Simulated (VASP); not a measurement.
Write the native input for VASP 6.6.1 that does the following.

```yaml
Task: relaxation of cell and atoms
Functional: PBE
Potentials_or_basis: VASP PAW PBE potentials, release 64 (Ca_sv, Si)
Cutoff: 600 eV
k_mesh: 6 × 6 × 4
Occupations: gaussian, width 0.1 eV
Spin: no spin polarisation
Dipole_correction: no
Further_INCAR_settings: ALGO = Fast; EDIFF = 1e-07; IBRION = 2; EDIFFG = -0.05; NSW = 100; ISIF = 3
```

The structure of CaSi2 lies in POSCAR:

```
CaSi2
1.0
    3.8500000000      0.0000000000      0.0000000000
   -1.9250000000      3.3341978046      0.0000000000
    0.0000000000      0.0000000000      5.2000000000
Ca Si
1 2
Direct
    0.0000000000      0.0000000000      0.0000000000
    0.3333333333      0.6666666667      0.4000000000
    0.6666666667      0.3333333333      0.6000000000
```

Measurements of this composition are mostly on another form, of space group No. 166.

These files were run (other wordings do the same):

INCAR

```
PREC = Accurate
ENCUT = 600
EDIFF = 1E-7
ISMEAR = 0
SIGMA = 0.1
LREAL = F
LASPH = T
NELM = 80
ALGO = Fast
ISIF = 3
LWAVE = F
LCHARG = F
GGA = PE
IBRION = 2
NSW = 100
EDIFFG = -0.05
```

KPOINTS

```
regular mesh
0
Gamma
  6 6 4
```

Potentials or basis: VASP PAW PBE potentials, release 64 (Ca_sv, Si).

Command:

```sh
$ cat potpaw_PBE.64/Ca_sv/POTCAR potpaw_PBE.64/Si/POTCAR > POTCAR
$ mpirun -np 1 vasp_std > vasp.out
```

Results of the run:

- Relaxed volume: 21.65 Å³/atom
- Relaxed cell: a = 3.889 Å, b = 3.889 Å, c = 4.959 Å, α = 90.00°, β = 90.00°, γ = 120.00°
- Space group after relaxing (to 0.05 Å): P-3m1 (No. 164)
- Energy gained by relaxing: 32.0 meV/atom
- Ionic steps: 6
- Pressure after relaxing: 0.0 GPa
- Band gap on the k mesh: none (metal or under the smearing width)

It took 2.5 min on 1 thread of Intel(R) Xeon(R) Platinum 8259CL CPU @ 2.50GHz (Skylake/Cascade Lake) (shared host), peak memory 0.22 GiB.
